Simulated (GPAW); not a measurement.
**TbSe in GPAW: convergence with density grid spacing (A)**

Crystal: TbSe.

```xyz
2
Lattice="0.0000 2.8705 2.8705 2.8705 0.0000 2.8705 2.8705 2.8705 0.0000" Properties=species:S:1:pos:R:3 pbc="T T T"
Tb    0.0000    0.0000    0.0000
Se    2.8705    2.8705    2.8705
```

```yaml
Program: GPAW 26.7.0
Task: convergence study
Functional: PBE
Potentials_or_basis: GPAW PAW data sets (gpaw-data 1.2.1)
Cutoff: 800 eV
Basis: pw
Grid_spacing: 0.24 Å
k_mesh: 6 × 6 × 6
Occupations: fermi-dirac, width 0.05 eV
Spin: collinear spin, ferromagnetic start
Starting_moments: "[6.0, 0.0] μB"
```

These are the settings of the first run; the series varies density grid spacing (A), with any setting tied to it.

Hardware: 1 thread of Arm Neoverse V1, with other jobs on the host.

```
density grid spacing (A)  energy less the tightest run, at zero smearing (meV/atom)  SCF cycles  CPU time (s)  peak memory (GiB)
                    0.24                                                      -0.15          15            41                0.2
                     0.2                                                      -0.24          15            50                0.2
                    0.17                                                      -0.21          15            57               0.21
                    0.15                                                      -0.11          15            76               0.23
                    0.13                                                      -0.06          15            75               0.26
                    0.11                                                      -0.02          15           160               0.35
                    0.09                                                       0.00          15           300               0.49
```

Against the tightest run, the energy stays within 1 meV/atom from 0.24 on. The tightest run that finished is the yardstick and may itself not be fully converged.

Caveat, for the tightest run too: one-centre terms of the f shell are cut off; the magnetic or orbital state may not be the lowest. The state reached can hang on the start; a lower one may exist.
